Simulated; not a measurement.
**TaRu: the effect of functional**

Crystal: TaRu.

```xyz
2
Lattice="3.2289 0.0000 0.0000 0.0000 3.2289 0.0000 0.0000 0.0000 3.2289" Properties=species:S:1:pos:R:3 pbc="T T T"
Ta    1.6145    1.6145    1.6145
Ru    0.0000    0.0000    0.0000
```

The cell isn't the ideal one: volume scaled by 1.04.

Alike in all runs:

- Program: an electronic-structure code
- Task: single point
- Potentials or basis: built-in PAW
- k mesh: 8 × 8 × 8
- Occupations: fermi-dirac, width 0.05 eV
- Spin: no spin polarisation

One run gave: pressure -18.8 GPa. Which functional did it use?
A. PBEsol
B. LDA
C. r2SCAN

A.

```csv
functional,cutoff,pressure (GPa)
LDA,420 eV (not typed: the program's choice for these potentials),-23.5
PBEsol,420 eV (not typed: the program's choice for these potentials),-18.8
r2SCAN,500 eV (not typed: the program's choice for these potentials),-15.9
```

Caveats: the PAW data sets come from PBE, with cores solved anew for the run's functional, which leaves a small shift of forces and pressure.

Runs at the PBE level aren't shown here.

Wall time of the runs with 2 atoms in the input: LDA single point, 5.5 s; PBEsol single point, 6.5 s; r2SCAN single point, 11 s. They ran on 2 threads of Intel Xeon at 2.5 GHz (Skylake/Cascade Lake). The times give a sense of scale, and aren't a controlled comparison. The hosts were shared, so the times are rough. The program was a development build.
